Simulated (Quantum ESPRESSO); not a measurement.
# Moving the choice of potentials or basis in PtSn2

```cif
data_structure
_symmetry_space_group_name_H-M 'P 1'
_symmetry_Int_Tables_number 1
_cell_length_a 4.5432
_cell_length_b 4.5432
_cell_length_c 4.5432
_cell_angle_alpha 60.000
_cell_angle_beta 60.000
_cell_angle_gamma 60.000
_cell_volume 66.31
loop_
_atom_site_label
_atom_site_type_symbol
_atom_site_fract_x
_atom_site_fract_y
_atom_site_fract_z
_atom_site_occupancy
Pt1 Pt 0.00000 0.00000 0.00000 1
Sn1 Sn 0.75000 0.75000 0.75000 1
Sn2 Sn 0.25000 0.25000 0.25000 1
```

Kept alike: task band structure; functional PBEsol; k mesh 7 × 7 × 7; occupations fermi-dirac, width 0.05 eV; no spin polarisation. Program: Quantum ESPRESSO. Cutoffs run from 925 to 1388 eV. The mesh is that of the run's cell of 3 atoms. No spin-orbit coupling.

| choice of potentials or basis | pressure (GPa) |
| --- | --- |
| GBRV 1.5 PBEsol | 1.31 |
| PseudoDojo 0.4 SR PBEsol stringent | 1.89 |
| PseudoDojo 0.4.1 SR PBEsol standard | 2.00 |

Pressure is positive in compression; the values hold the error of the finite cutoff, so their zero can differ a little from the energy's minimum. For a metal such a mesh leaves the last digits unconverged.

Q: What does the choice of potentials or basis change here?

A: The pressure runs from 1.31 (GBRV 1.5 PBEsol) to 2.00 GPa (PseudoDojo 0.4.1 SR PBEsol standard).

Run times: 3 timed runs behind this (PBEsol band structure; inputs of 3 atoms) took 2.5 to 3.9 min of wall time each, on 2 MPI ranks of Arm Neoverse V1. The hosts were shared with other jobs. The version of Quantum ESPRESSO was 7.5.
